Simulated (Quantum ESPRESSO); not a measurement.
The system is SrCd.

```
Cd Sr
1.0
     4.00300    0.00000    0.00000
     0.00000    4.00300    0.00000
     0.00000    0.00000    4.00300
Cd Sr
1 1
Direct
  0.00000 0.00000 0.00000
  0.50000 0.50000 0.50000
```

```yaml
Program: Quantum ESPRESSO 7.5
Task: single point
Functional: PBE
Potentials_or_basis: SSSP 1.3 efficiency PBE
Cutoff: 816 eV
Density_cutoff: 6531 eV
k_mesh: 7 × 7 × 7
Occupations: fermi-dirac, width 0.05 eV
Spin: no spin polarisation
```

On this cell: pressure 1.5 GPa; largest force zero by symmetry; band gap on the k mesh none (metal or under the smearing width).

The same run follows on a disturbed copy (atoms moved at random, drawn with an rms of 0.05 Å):

```
Cd Sr
1.0
     4.00300    0.00000    0.00000
     0.00000    4.00300    0.00000
     0.00000    0.00000    4.00300
Cd Sr
1 1
Direct
  0.98654 0.00129 0.01551
  0.51597 0.50054 0.49076
```

Question: What does the disturbed cell give?

Answer: The energy (extrapolated to zero smearing) moves by +12.1 meV/atom; pressure 1.7 GPa; largest force 0.319 eV/Å; band gap on the k mesh none (metal or under the smearing width).

Forces in eV/Å, atoms in the order of the input:
```
Cd   0.243 -0.006 -0.206
Sr  -0.243  0.006  0.206
```

Stress tensor (GPa, compression positive):
```
 1.65 -0.01 -0.20
-0.01  1.77  0.01
-0.20  0.01  1.68
```

Of two timed runs behind this (PBE single point; inputs of 2 atoms), the shorter took 46 s of wall time and the longer 3.1 min, on one thread of Arm Neoverse V1. Launch command of the longer: `OMP_NUM_THREADS=1 pw.x -in pw.in > pw.out`. The hosts were shared, so the times are rough.
